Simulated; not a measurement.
Input and command of a calculation (plane waves; scalar-relativistic PAW potentials unless the input names others):

```yaml
crystal:
  lattice:
    - [3.3633218831, 0.0, 0.0]
    - [-1.6816609416, 2.9127221919, 0.0]
    - [0.0, 0.0, 5.1729814609]
  atoms:
    - { symbol: Hf, position: [0.0, 0.0, 0.0] }
    - { symbol: S, position: [0.6666666667, 0.3333333333, 0.7096839553] }
    - { symbol: S, position: [0.3333333333, 0.6666666667, 0.2903160447] }
basis:
  ecutwfc: 420
kpoints:
  mp_grid: { grid: [12, 12, 8] }
hamiltonian:
  xc: pbesol
scf:
  max_iter: 75
output:
  forces: true
  eigenvalues: true
  stress: true
```

```bash
dft run input.yaml --threads 1 --pin off --max-ram 3072MiB --backend cpu --events-out ev --progress --plain --runs-dir out
```

Q: Will this input run?

A: The program refuses it, because of no occupation method (scf.occupations: {"method": "fermi_dirac", "width": 0.15} → not typed). With the sound run's settings it is accepted.

Abridged log:
```
Error: YAML parse error: `scf.occupations.method` is required: fixed only where the cell keeps a band gap throughout the run, explicit beside scf.occupations.values (under evaluate: without them), else a smearing such as fermi_dirac (scf.occupations.width is optional; its entry in the input reference gives the default)
```